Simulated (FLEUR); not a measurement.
## Fe in FLEUR: the effect of fixed moment

The system is Fe.

```
Fe
1.0
     2.43416    0.00000    0.00000
    -1.21708    2.10804    0.00000
     0.00000    0.00000    3.84193
Fe
2
Direct
  0.66667 0.33333 0.75000
  0.33333 0.66667 0.25000
```

This isn't the form of Fe at room conditions, which is bcc.

Alike in all runs:

- Program: FLEUR MaX-R8.1 (later development tree)
- Task: single point
- Functional: PBE
- Potentials or basis: all-electron
- Basis: FLAPW
- Kmax: 4.76 1/bohr
- k mesh: 10 × 10 × 6
- Occupations: fermi-dirac, width 0.05 eV
- Spin: collinear spin, ferromagnetic start
- Starting moments: [3.0, 3.0] μB

```csv
fixed moment,energy over the lowest run (meV/atom)
1.2,0.0
2.4,137.2
3.6,286.3
4.8,406.7
6,758.2
7.2,?
```

Q: What does the run with fixed moment 7.2 give?

A: Energy over the lowest run 1784.8 meV/atom.

Worked out: A parabola through the other rows of the energy over the lowest run, of slope 292 meV/atom per unit of fixed moment there, extrapolates to 1053.4 meV/atom, against the run's 1784.8.

Caveats: the total moment is fixed, so each spin has its own Fermi level.

Timing: 6 timed runs behind this (PBE single point; inputs of 2 atoms) took 48 to 60 s of wall time each (median 53 s), on one thread of Arm Neoverse V2. Launch command: `inpgen -f crystal.txt -profile fastHighL; fleur_MPI`. The hosts were shared, so the times are rough.
